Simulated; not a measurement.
# InP: a single-point run

Aim: a sound single-point run of InP. The structure is shown as the input types it.

The COD entry's cell or inner coordinates are ideal or old and differ from later refinements, so a difference from it is no clean test against experiment.

Method: density functional or hybrid calculation with the settings of its input, plane waves (as first typed).

5 further runs of the same task are left out: 2 for a known fault of the program, 3 that didn't finish.

## 1. The structure to begin with

The structure is cubic, space group F-43m (No. 216). Conventional cell: a = 5.908 Å, b = 5.908 Å, c = 5.908 Å, α = 90.00°, β = 90.00°, γ = 90.00°. In (site symmetry -43m) is surrounded by 4 P at 2.56 Å. P (site symmetry -43m) has 4 In at 2.56 Å as nearest neighbours.

Coordinates:

```cif
data_structure
_symmetry_space_group_name_H-M 'F-43m'
_symmetry_Int_Tables_number 216
_cell_length_a 5.9076
_cell_length_b 5.9076
_cell_length_c 5.9076
_cell_angle_alpha 90.000
_cell_angle_beta 90.000
_cell_angle_gamma 90.000
_cell_volume 206.18
loop_
_atom_site_label
_atom_site_type_symbol
_atom_site_symmetry_multiplicity
_atom_site_Wyckoff_symbol
_atom_site_fract_x
_atom_site_fract_y
_atom_site_fract_z
_atom_site_occupancy
In1 In 4 a 0.00000 0.00000 0.00000 1
P1 P 4 d 0.25000 0.25000 0.75000 1
```

## 2. The calculation

File input.yaml:

```yaml
crystal:
  lattice:
    - [0.0, 2.9538133802, 2.9538133802]
    - [2.9538133802, 0.0, 2.9538133802]
    - [2.9538133802, 2.9538133802, 0.0]
  atoms:
    - { symbol: In, position: [0.0, 0.0, 0.0] }
    - { symbol: P, position: [0.25, 0.25, 0.25] }
kpoints:
  mp_grid: { grid: [6, 6, 6] }
hamiltonian:
  xc: r2scan
scf:
  occupations: { method: fixed }
  n_extra_bands: 4
  mixing: { beta: 0.005 }
  max_iter: 81
output:
  forces: true
  stress: true
  eigenvalues: true
```

The run is started by

```console
$ dft run input.yaml --threads 4 --pin off --max-ram 3686MiB --backend cpu --events-out ev --progress --plain --runs-dir out
```

Q: Will this input give a usable result? If not, why, and what should change?

This run ends as converged. That alone doesn't make the input a sound one.

Look at the input: scf.mixing.beta is 0.005. What could go wrong: mixing too weak. Here it converged all the same; such a setting changes the road, not the converged state.

The test: delete scf.mixing.beta (the default then holds).

Timing: of two timed runs behind this (inputs of 2 atoms), the shorter took 1.2 s of wall time and the longer 1.4 s, on 4 threads of AMD EPYC 7R43 (Zen 3). For example: r2SCAN single point, 1.2 s. The hosts were shared, and the program was a development build.
